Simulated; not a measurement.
**SnPt: the effect of functional**

SnPt:

```
CELL_PARAMETERS angstrom
4.18184 0.00000 0.00000
-2.09092 3.62158 0.00000
0.00000 0.00000 5.54720
ATOMIC_POSITIONS crystal
Pt 0.00000 0.00000 0.50000
Pt 0.00000 0.00000 0.00000
Sn 0.66667 0.33333 0.75000
Sn 0.33333 0.66667 0.25000
```

The cell isn't the ideal one: volume scaled by 1.06.

Alike in all runs:

```yaml
Program: an electronic-structure code
Task: single point
Potentials_or_basis: built-in PAW
k_mesh: 8 × 8 × 5
Occupations: fermi-dirac, width 0.05 eV
Spin: no spin polarisation
```

Task: One run gave: pressure -4.6 GPa. Which functional did it use?
A. LDA
B. r2SCAN
C. PBEsol

Result: B.

| functional | cutoff | pressure (GPa) |
| --- | --- | --- |
| LDA | 420 eV (not typed: the program's choice for these potentials) | -9.2 |
| PBEsol | 420 eV (not typed: the program's choice for these potentials) | -6.3 |
| r2SCAN | 500 eV (not typed: the program's choice for these potentials) | -4.6 |

Caveats: the PAW data sets come from PBE, with cores solved anew for the run's functional, which leaves a small shift of forces and pressure.

Wall-clock times with 4 atoms in the input: PBEsol single point, 3.7 s; LDA single point, 4.4 s; r2SCAN single point, 10 s. They ran on one thread of Intel Xeon at 2.3 GHz. The times give a sense of scale, and aren't a controlled comparison. The hosts were shared, so the times are rough. The program was a development build.
